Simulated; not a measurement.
Clean, relaxed (110) surface of AlAs, space group F-43m (No. 216) (top face towards +c; atoms held fixed, by place in the list: 1, 2, 3, 4):

```yaml
crystal:
  lattice:
    - [4.01255, 0.00000, 0.00000]
    - [0.00000, 5.67460, 0.00000]
    - [0.00000, 0.00000, 23.01882]
  atoms:
    - { symbol: Al, position: [0.50000, 0.50000, 0.36926] }
    - { symbol: As, position: [0.00000, 0.25000, 0.36926] }
    - { symbol: Al, position: [0.00000, 0.00000, 0.45642] }
    - { symbol: As, position: [0.50000, 0.75000, 0.45642] }
    - { symbol: Al, position: [0.50000, 0.50240, 0.54751] }
    - { symbol: As, position: [0.00000, 0.25488, 0.54387] }
    - { symbol: Al, position: [0.00000, 0.92562, 0.60966] }
    - { symbol: As, position: [0.50000, 0.71922, 0.63975] }
```

Level of theory: DFT PBEsol, scalar-relativistic, plane waves, PAW. Settings: cutoff 420 eV, Γ-centred mesh 7×5×1 on the computed 8-atom cell, Gaussian smearing of 0.05 eV; no spin polarisation. A dipole correction removes the field between periodic images along c.

CO is adsorbed on the top face, one adsorbate per 22.8 Å², and relaxed from 3 starting sites (fractions of a and b). The adsorption energy is E(slab + adsorbate) − E(slab) − E(free adsorbate, spin-polarised where open-shell). Heights count from the highest slab atom after relaxation. Δp counts per cell along +c. Bonded neighbours lie within 1.25 times the sum of covalent radii (1.35 for H) and, on that scale, within 12 % of the closest. With the adsorbate the cell is lengthened along c to keep the vacuum.

| start | ends at | E_ads (eV) | height (Å) | shortest contact | Δp (e·Å) | whole? |
| --- | --- | --- | --- | --- | --- | --- |
| top (As) at (0.50, 0.72) | not bound | -0.03 | 3.37 |  |  |  |
| hollow (Al-As-Al) at (0.50, 0.19), 1.0 Å under the top layer | not bound | -0.04 | 2.29 |  |  |  |
| bridge (Al-As) at (0.75, 0.32), 0.5 Å under the top layer | (0.00, 0.13), 1 bonded neighbour (Al) | -0.72 | 1.22 | C–Al 2.05 Å | +0.064 | yes |

Among the sites tried, the lowest end comes from the bridge (Al-As) at (0.75, 0.32), 0.5 Å under the top layer start; other sites may lie lower.

Each end is the local minimum or symmetric point that its start leads to. The slab is only 6.0 Å thick, so the energies aren't converged with thickness.

Wall times, where recorded: PBEsol cell relaxation (2 atoms), 11 s on one thread; PBEsol relaxation (5 runs, 2 to 10 atoms), 21 s to 11 min each on 1 to 4 threads. They ran on various AMD EPYC and Intel Xeon processors (where recorded). Launch command of the longest: `dft run input.yaml --threads 2 --pin off --max-ram 5120MiB --backend cpu --events-out ev --progress --plain --runs-dir out`. Each time covers all that its run computed. Some hosts were shared, so the times are rough. The program was a development build.
